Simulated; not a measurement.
YGeAu: reading a single point

```
CELL_PARAMETERS angstrom
2.22146 3.84769 0.00000
-2.22146 3.84769 0.00000
0.00000 0.00000 7.36317
ATOMIC_POSITIONS crystal
Ge 0.33330 0.33340 0.82500
Ge 0.66660 0.66670 0.32500
Au 0.33330 0.33340 0.25000
Au 0.66660 0.66670 0.75000
Y 0.00000 0.00000 0.03410
Y 0.00000 0.00000 0.53410
```

Level: RPBE, no spin polarisation; 420 eV; 9×9×5 Γ-centred mesh; fermi-dirac occupations (width 0.1 eV); the program, fixed geometry.

**Contacts.** Ge–Au at 2.62 Å: least valence density 0.40 e/Å³ and ELF 0.41 there. Ge–Y at 2.99 Å: least valence density 0.18 e/Å³ and ELF 0.15 there. Au–Y at 3.02 Å: least valence density 0.21 e/Å³ and ELF 0.15 there. Both are smooth PAW fields, read partly inside the augmentation spheres.
**Charges.** Bader charges in e: Y +1.69, Ge -0.49, Au -1.21. In the mean Y gives up most and Au takes most.
**Electronic structure.** It is a metal, with about 0.43 states/eV a cell as the mean within 0.25 eV of the Fermi level, mostly Y d (55 %) and Ge p (22 %).
**Formation energy.** -0.81 eV an atom against the elements' usual phases (free molecules for gases, crystals otherwise, with no correction for O₂ or N₂), so it is bound against them; other compounds may still compete. Relaxing would lower it.
**Forces.** Nearly at rest: the largest force is 0.021 eV/Å.

Origin: a database entry at a rescaled volume. Caveats: forces of this functional can be a tenth off on these datasets.

The run behind this (6 atoms in its input) needed 80 s (wall time) on 2 threads (processor not recorded). The program was a development build.
